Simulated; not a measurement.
**NaHg2: strain energy, fitted**

NaHg2, P6/mmm, a = 5.052 Å, c = 3.157 Å. The structure is a COD entry; whether it is the stable form wasn't checked. The program: PBEsol, PAW, 420 eV, Γ-centred 12×12×16 mesh on 3 atoms, Gaussian smearing 0.10 eV; no spin polarisation. Series: equal strain along all axes, cell held, atoms fixed by symmetry; x is the strain in per cent. y is the free energy over the unstrained cell, V0 = 23.260 Å³/atom.

```tsv
x (%)	y (meV/atom)
-4.5	58.90
-3.0	24.37
-1.5	5.83
0.0	0.00
1.5	4.50
3.0	17.15
4.5	?
```

Task: Fit y = c2 x² + c3 x³ to the other rows, turn c2 into a modulus, and predict the missing energy.

Result: Least squares on the rows shown. y = 2.3051 x² − 0.13420 x³. In eV per unit strain² c2 is 23.05; the stiffness is B for this strain (E = 9/2 B V0 ε², shape held): 2 × 23.05 × 160.2 / (9 × 23.260) = 35 GPa. The unstrained cell keeps some stress along the strain, worth a slope of -0.24 meV/atom per %, which the form leaves out. At x = 4.5 the fit asked for gives 34.45 meV/atom. The run gave 35.71 meV/atom, so the fit is 1.26 meV/atom too low, 2.1 % of the span of the series, against an rms of 0.14 meV/atom on the fitted rows. The row lies outside the fitted range. With a term in x⁴ added, a fit to the same known rows predicts 34.40 meV/atom, no real gain.

Spin–orbit coupling is left out, which can shift energies with elements as heavy as these.

Timing: 7 of the runs behind this (PBEsol single point; inputs of 3 atoms) needed 16 to 27 s of wall time each (median 19 s), on one thread of Arm Neoverse V1. Launch command: `dft run input.yaml --threads 1 --pin off --max-ram 2560MiB --backend cpu --events-out ev --progress --plain --runs-dir out`. The hosts were shared, so the times are rough. The program was a development build.
